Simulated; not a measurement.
A series in volume ratio on LiIn

Results calculated with an electronic-structure code, not measured. Plane-wave density functional theory, PAW datasets, Gaussian smearing 0.05 eV: equation of state, the given cell scaled in volume with shape and atoms relaxed at each volume.

The cell before it is scaled or strained (space group Fd-3m, No. 227):
```
LiIn
1.0
      0.0000     3.4511     3.4511
      3.4511     0.0000     3.4511
      3.4511     3.4511     0.0000
Li In
2 2
Direct
  0.00000 0.00000 0.00000
  0.25000 0.25000 0.25000
  0.50000 0.50000 0.50000
  0.75000 0.75000 0.75000
```

Settings of every row: paw set soft_2; functional PBE; spin treatment none; moment partition spheres; spin axis none; wave cutoff 420 eV; k mesh 8x8x8; symmetry use detected.

Atom hubbard u: 0 on all atoms.

```
row  volume ratio  V (Å³/atom)  pressure (GPa)  energy above given cell (meV per atom)
  1          0.96        19.73           1.463                                    3.62
  2          0.98       20.141           0.691                                    0.88
  3             1       20.552               ?                                       ?
  4          1.02       20.963          -0.625                                    0.77
  5          1.04       21.374          -1.205                                    3.11
```

Question: what pressure should row 3 give?

Worked fit of pressure. Take u = (V_r/V)^(2/3) − 1 with V_r = 20.552 Å³ an atom, which is twice the finite (Eulerian) strain; such expansions in the strain, on which the Birch-Murnaghan equation of state is built, carry the rest volume and the bulk modulus. The shown rows have u = 0.02759, 0.01356, -0.01311, -0.02581. Least squares give pressure = 0.0006 + 49.66 × u + 118.1 × u² GPa; a straight line predicts inner rows, each left out in turn, worse (root mean square 0.049 against 0.012 GPa). The rows lie off it by 0.002, -0.005, 0.005, -0.003 (root mean square 0.004 GPa). The pressure vanishes at u = -0.0000, or V = 20.55 Å³ an atom, and there the bulk modulus with shape and atoms relaxed is B = −V dP/dV = (2/3)(1 + u) dP/du = 33.1 GPa. The withheld row has u = 0, so the fit gives 0.0006 + 49.66 × (0) + 118.1 × (0)² = 0.001 GPa.

The calculation gave 0.003 GPa. The fit lies 0.002 GPa (67 % of the value, 0.075 % of the column's range) below it; its largest miss of a shown row is 0.005 GPa.

The other values of row 3: energy above given cell 0 meV per atom.

Timing: 5 of the runs behind this (PBE single point; inputs of 4 atoms) needed 1.6 to 22 s of wall time each (median 1.6 s), on 2 threads of Arm Neoverse V2. Launch command: `dft run input.yaml --threads 2 --pin off --max-ram 2662MiB --backend cpu --events-out ev --progress --plain --runs-dir out`. The hosts were shared, and the program was a development build.
